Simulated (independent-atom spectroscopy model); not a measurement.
Simulated without chemical shifts from Dirac-Slater cross sections, dipole angular factors and TPP-2M paths; analyser transmission is flat. The TPP-2M gap parameter is set to 0, which shortens the paths if the solid is an insulator. Listed are full shells bound by more than 14 eV, with kinetic energy above 150 eV and area above 1 % of the strongest (a doublet is listed only if both partners pass the cuts on binding and kinetic energy, and then whole if its stronger partner passes 1 %); Auger lines and the 2s levels of N, O and F are left out, and shallow levels are bands in real solids. Conditions: photon energy 1486.7 eV, 54.7° between source and analyser; density 7.04 g/cm³.

Task: Every element of the compound shows at least one peak. Which elements are present, and in what ratio?

| binding energy (eV) | relative intensity |
| --- | --- |
| 14.8 | 2.7 |
| 17.0 | 1.4 |
| 30.3 | 1.4 |
| 35.5 | 5.8 |
| 37.6 | 3.0 |
| 63.2 | 2.9 |
| 89.9 | 22.6 |
| 92.6 | 15.7 |
| 178.6 | 17.0 |
| 192.0 | 8.2 |
| 227.9 | 33.6 |
| 231.1 | 23.1 |
| 253.5 | 6.7 |
| 394.0 | 32.6 |
| 411.6 | 16.5 |
| 506.3 | 12.0 |
| 532.0 | 43.0 |
| 780.5 | 100.0 |
| 795.7 | 68.1 |
| 1063.0 | 33.1 |
| 1137.0 | 13.5 |
| 1293.0 | 6.9 |

In this model the signal per atom, relative to the largest, is 1.00 for the peak at 780.5, 0.336 for the peak at 227.9, 0.143 for the peak at 532.0.

Result: BaMoO₃. Assignments: 14.8 Ba 5p3/2, 17.0 Ba 5p1/2, 30.3 Ba 5s, 35.5 Mo 4p3/2, 37.6 Mo 4p1/2, 63.2 Mo 4s, 89.9 Ba 4d5/2, 92.6 Ba 4d3/2, 178.6 Ba 4p3/2, 192.0 Ba 4p1/2, 227.9 Mo 3d5/2, 231.1 Mo 3d3/2, 253.5 Ba 4s, 394.0 Mo 3p3/2, 411.6 Mo 3p1/2, 506.3 Mo 3s, 532.0 O 1s, 780.5 Ba 3d5/2, 795.7 Ba 3d3/2, 1063.0 Ba 3p3/2, 1137.0 Ba 3p1/2, 1293.0 Ba 3s. Intensity over signal per atom gives Ba 100.0/1.00 ≈ 100, Mo 33.6/0.336 ≈ 100, O 43.0/0.143 ≈ 300, in the ratio 1 : 1 : 3.
